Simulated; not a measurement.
# YSi2Os2: do energies and stresses tell the same story?

Method: DFT PBEsol, scalar-relativistic, plane waves, PAW.

Cutoff 420 eV; k points 12×12×12 on the computed 5-atom cell (Γ-centred); Gaussian smearing, width 0.10 eV; no spin polarisation.

Relaxed cell: I4/mmm, a = 4.127 Å, b = 4.127 Å, c = 9.638 Å, α = 90.00°, β = 90.00°, γ = 90.00°, 5 atoms in the primitive cell. Whether it is the stable form of this composition wasn't checked.

Energies at zero smearing and pressures from the stress tensor, at volumes with shape and atoms relaxed:
```json
{"V (Å³/atom)": "15.430", "E − E(first) (meV/atom)": "0.00", "P (GPa)": "12.87"}
{"V (Å³/atom)": "15.922", "E − E(first) (meV/atom)": "-28.47", "P (GPa)": "5.88"}
{"V (Å³/atom)": "16.415", "E − E(first) (meV/atom)": "-37.36", "P (GPa)": "-0.01"}
{"V (Å³/atom)": "16.907", "E − E(first) (meV/atom)": "-29.57", "P (GPa)": "-4.98"}
{"V (Å³/atom)": "17.400", "E − E(first) (meV/atom)": "-7.78", "P (GPa)": "-9.08"}
```

Task: Check P = −dE/dV between neighbouring volumes, and get the bulk modulus from the pressures alone.

Result: With 1 eV/Å³ = 160.2 GPa:
| middle V (Å³/atom) | −ΔE/ΔV (GPa) | mean P (GPa) |
| --- | --- | --- |
| 15.676 | 9.263 | 9.380 |
| 16.169 | 2.891 | 2.936 |
| 16.661 | -2.534 | -2.495 |
| 17.154 | -7.088 | -7.028 |

The two differ by 0.12 GPa at most. The mean of two end pressures misses the average over a step by about ΔV² P″/12, up to 0.10 GPa here; with that taken off 0.04 GPa remains. The stress is the derivative of the free energy, not of the energy at zero smearing, and with free energies 0.01 GPa remains. Around V = 16.415 Å³/atom, the two neighbours give B = −V ΔP/ΔV = 16.415 × 10.86 / 0.985 = 181.0 GPa, against B0 = 179.5 GPa from the Birch–Murnaghan fit of the energies.

Spin–orbit coupling is left out, which can shift energies with elements as heavy as these.

Cost: 6 runs of about 9.5 core-minutes in all, on Arm Neoverse V2 (shared hosts).